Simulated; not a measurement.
Input and command of a plane-wave DFT calculation:

```yaml
crystal:
  lattice:
    - [6.6550605732, 1.0e-09, 9.23907e-05]
    - [-3.3275302857, 5.7634515187, -0.0001767661]
    - [-3.3274931533, 1.9210899095, 2.6800671951]
  atoms:
    - { symbol: Si, position: [0.3418407183, 0.8425658201, 0.1576424773] }
    - { symbol: Si, position: [0.6583189888, 0.6581836741, 0.157602195] }
    - { symbol: Si, position: [0.1574186778, 0.3416575877, 0.1575449569] }
    - { symbol: Si, position: [0.8418769222, 0.1581347469, 0.5255673793] }
    - { symbol: Rh, position: [0.6527852079, 0.1521855028, 0.8483674389] }
    - { symbol: Rh, position: [0.3477753588, 0.3472285731, 0.8483620964] }
    - { symbol: Rh, position: [0.8478259711, 0.6522174555, 0.8483994593] }
    - { symbol: Rh, position: [0.152158155, 0.8478266398, 0.4565139966] }
basis:
  ecutwfc: 420
kpoints:
  mp_grid: { grid: [6, 6, 13] }
hamiltonian:
  xc: pbesol
scf:
  occupations: { method: gaussian, width: 0.1 }
output:
  forces: true
  stress: true
  eigenvalues: true
  write_density: true
  write_potential: true
  elf: true
  volumetric_format: npy
```

```bash
dft run input.yaml --threads 8 --pin off --max-ram 20480MiB --backend cpu --events-out ev --progress --plain --runs-dir out
```

Processor: Intel(R) Xeon(R) Processor @ 2.70GHz, 8 threads, on a host shared with other jobs.

Problem. Estimate time, memory and problem size.

Solution. About 25 s on 8 threads of Intel(R) Xeon(R) Processor @ 2.70GHz (shared host), peak memory 1.2 GiB. It solves 51 bands at 236 k points (the mesh reduced by the symmetry that the task leaves, which can be less than the crystal's) with about 1983 plane waves, in 6 SCF iterations.
